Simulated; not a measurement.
CoCN:

```
CELL_PARAMETERS angstrom
1.40199 0.80944 3.60704
-1.40199 0.80944 3.60704
0.00000 -1.61888 3.60704
ATOMIC_POSITIONS crystal
Co 0.00250 0.00250 0.00250
N 0.56183 0.56183 0.56183
C 0.44488 0.44488 0.44488
```

The cell comes from a database or a generator and needn't be the stable form of this composition.

Below is the output of the program for this cell. Logs are shortened: lines on timing, memory, paths and dates and some standing lists are left out, and cuts for length are marked.

```text
Warning: RAYON_NUM_THREADS=2 ignored (pool sized by the plan → 2); use --threads N
Engine: dft, x86_64-unknown-linux-gnu
Pseudopotentials: kind: paw
Pseudopotential: Co, paw, valence charge 17, recommended cutoff 420 eV (normal), Co.paw
Pseudopotential: N, paw, valence charge 5, recommended cutoff 420 eV (normal), N.paw
Pseudopotential: C, paw, valence charge 4, recommended cutoff 420 eV (normal), C.paw
Functional definition: PBE
  parameter kappa = 0.804
  parameter beta = 0.06672455060314922
  exchange = pbe_x(kappa = kappa, mu = beta*pi^2/3)
  correlation = pbe_c(beta = beta)
Crystal: 3 atoms, lattice volume = 24.560 Å³
Basis set: ecut = 420 eV, 499 PW (Γ), exchange–correlation on 54×54×54 points (8 copies of the dense FFT grid, shifted against one another)
Bands: 18, of which v1, the nominal top of the filled ones, is band 13 counted from 1 (12 counted from 0)
Symmetry: 6 space group operations
Space group: R3m (ITA 160), of the structure as read, at distance tolerance 2.9e-5 Å
Magnetic group: BNS 160.65 (UNI 1295), of the structure as read, at distance tolerance 2.9e-5 Å
k-points: 65 of 512 (time reversal used)
Non-local potential: Co, projectors of the file, l = 0: 3, l = 1: 2, l = 2: 3, l = 3: 1
Non-local potential: N, projectors of the file, l = 0: 2, l = 1: 2, l = 2: 1
Non-local potential: C, projectors of the file, l = 0: 2, l = 1: 2, l = 2: 1
PAW form: soft (Blöchl's): semilocal exchange-correlation on the pseudo side does not see the compensation charge
[... 17 lines left out ...]
SCF iter   2: F=—  HF=-5759.990809 eV  |F-HF|=—  |Δ(HF+E_count)|=   2.87e-6  Δρ=5.01e-7 (↑5.01e-7 ↓5.01e-7)  dr2=1.91e-10  dr2_m=0.00e0  M=0.000 μB ∫|m|=0.000 μB  β_m=0.30  ethr=1.00e-12  ⟨swp⟩=3.9  Hψ=6750  notcnv=0
SCF iter   3: F=—  HF=-5759.990809 eV  |F-HF|=—  |Δ(HF+E_count)|=  1.64e-11  Δρ=2.09e-7 (↑2.09e-7 ↓2.09e-7)  dr2=3.42e-11  dr2_m=0.00e0  M=0.000 μB ∫|m|=0.000 μB  β_m=0.23  ethr=1.00e-12  ⟨swp⟩=1.3  Hψ=2605  notcnv=0
SCF iter   4: F=-5759.990809 eV  HF=-5759.990809 eV  |F-HF|=2.73e-12  |Δ(HF+E_count)|=  4.55e-12  Δρ=7.40e-8 (↑7.40e-8 ↓7.40e-8)  dr2=2.98e-12  dr2_m=0.00e0  M=0.000 μB ∫|m|=0.000 μB  ethr=1.00e-12  ⟨swp⟩=4.0  Hψ=10490  notcnv=0
SCF 2 converged in 4 iterations: F = -5759.990809 eV  dr2 = 2.98e-12
DFPT response loops at Γ: preconditioner auto → Kerker (q_TF=auto, 2.754 Å⁻¹) (partly filled bands, converged f_vac=0.000); β = 1.00, the filter's whole step (`scf.mixing.beta` (0.30) is not read by the response loops under this deck's `scf.mixing.preconditioner`; to damp them name `kerker` or `kerker_dos`, under which they read `scf.mixing.beta`, and type it under 1.00, their step now; both keys bind the ground state too); Broyden in place of MSR1
SCF converged after 4 iterations
Magnetization: 0.0000 μB (13.0000 up, 13.0000 down)
Absolute magnetization: 0.0000 μB (∫|ρ↑−ρ↓|)
Spin contamination: 0.0000 ħ² per cell (⟨S²⟩ above its minimum at these occupations)
Per-site moments (μB) at R_I (Å): [(0.0, 0.8218873767770645), (0.0, 0.522059055312298), (0.0, 0.522059055312298)]
Free energy (F): -5759.990809 eV
Harris-Foulkes:  -5759.990809 eV  (|F-HF|=2.73e-12)
Internal energy: -5759.983790 eV  (E = F + TS)
E sigma→0 (E₀):  -5759.987299 eV
Entropy (-TS):   -0.007019 eV (-2.340 meV/atom)
Fermi energy:    13.748339 eV
--- Per-component energies (eV) ---
  E_band       = -290.178275
  E_kinetic    = 671.962405
  E_local      = -3711.066156  (includes V_loc(G=0)·N_el)
  E_nonlocal   = 527.921498
  E_hartree    = 1535.926717
  E_xc         = -265.751636
  E_vxc        = -339.367655  (∫ρ·V_xc dr)
  E_paw        = -1740.209503  (= ΣΔE_a)
  E_vpaw       = -511.482027  (= ΣTr[D̂ρ^β])
  E_aug_tail   = 0.000199  (compensation charges beyond the density's cutoff)
  E_ewald      = -2778.767313
  E_smearing   = -0.007019  (= −TS)
  E_closure    = 0.000000  (closes the sum)
  Σ components = -5759.990809   (vs F -5759.990809, Δ=0.00e0)
--- Band table (eV; the first three rows and the last of 300) ---
  k-point 0 ↑: bands = ["-81.4933", "-44.8017", "-44.8017", "-44.6917", "-5.8334", "4.4139", "5.1698", "10.2705", "10.2705", "11.4844", "11.4844", "12.2536", "12.3047", "12.3047", "20.1588", "20.1588", "23.8714"]
  k-point 1 ↑: bands = ["-81.4921", "-44.8129", "-44.8044", "-44.6901", "-5.6350", "4.3185", "5.3965", "9.8392", "9.9965", "10.8235", "11.3667", "12.2750", "12.8602", "12.9599", "19.3584", "19.6632", "24.3377"]
  k-point 2 ↑: bands = ["-81.4893", "-44.8399", "-44.8110", "-44.6863", "-5.1126", "4.1684", "5.7934", "8.3362", "9.3155", "10.9410", "11.8083", "12.4288", "13.4780", "13.5856", "17.7946", "18.4566", "24.8932"]
  k-point 149 ↓: bands = ["-81.4931", "-44.8016", "-44.8016", "-44.6932", "-5.3382", "1.0462", "8.8781", "8.8781", "9.5483", "11.6823", "12.2790", "12.2790", "14.5084", "14.5084", "18.3504", "18.3504", "20.9242"]
--- Phonons (Γ-DFPT): 6 representative perturbations + reference, on 150 of 512 k-points (Σ response iterations 18) ---
  k mesh reduced under 2 symmetry operations, with k and −k counted as one. Each operation leaves every solved perturbation unchanged. A smaller set is not used because it would not reduce the number of displacements times k-points to solve
  ASR residual: 4.097e-4 → 0.000e0 eV/Å²; symmetrization residual: 8.486e-5 eV/Å²
  ASR residual per site (eV/Å²): 4.10e-4 6.65e-5 1.10e-4
  Γ frequencies (cm⁻¹): 0.00 0.00 0.00 346.66 346.66 431.54 431.54 555.58 1491.67
  non-analytic LO–TO correction: not included (Born effective charges unavailable; polar crystals: no LO–TO splitting at Γ)
```

Question: What input gives this log?

Answer: Phonons with PBE, collinear spin, ferromagnetic start. The files as run (others can give the same):

input.yaml
```yaml
crystal:
  lattice:
    - [1.40198823, 0.809438282, 3.6070378002]
    - [-1.40198823, 0.809438282, 3.6070378002]
    - [0.0, -1.618876564, 3.6070378002]
  atoms:
    - { symbol: Co, position: [0.002505, 0.002505, 0.002505], spin: 2.0 }
    - { symbol: "N", position: [0.561834, 0.561834, 0.561834] }
    - { symbol: C, position: [0.44487767, 0.44487767, 0.44487767] }
hamiltonian:
  xc: pbe
  pseudopotentials: { kind: paw }
magnetization:
  spin_polarized: true
kpoints:
  mp_grid: { grid: [8, 8, 8] }
scf:
  occupations: { method: fermi_dirac, width: 0.05 }
phonons:
  method: dfpt
```

Potentials or basis: built-in PAW.
Command:
```sh
$ dft run input.yaml --threads 2 --pin off --max-ram 5632MiB --backend cpu --events-out ev --progress --plain --runs-dir out
```

Caveat: the starting moments collapsed, and a magnetic state may lie lower.
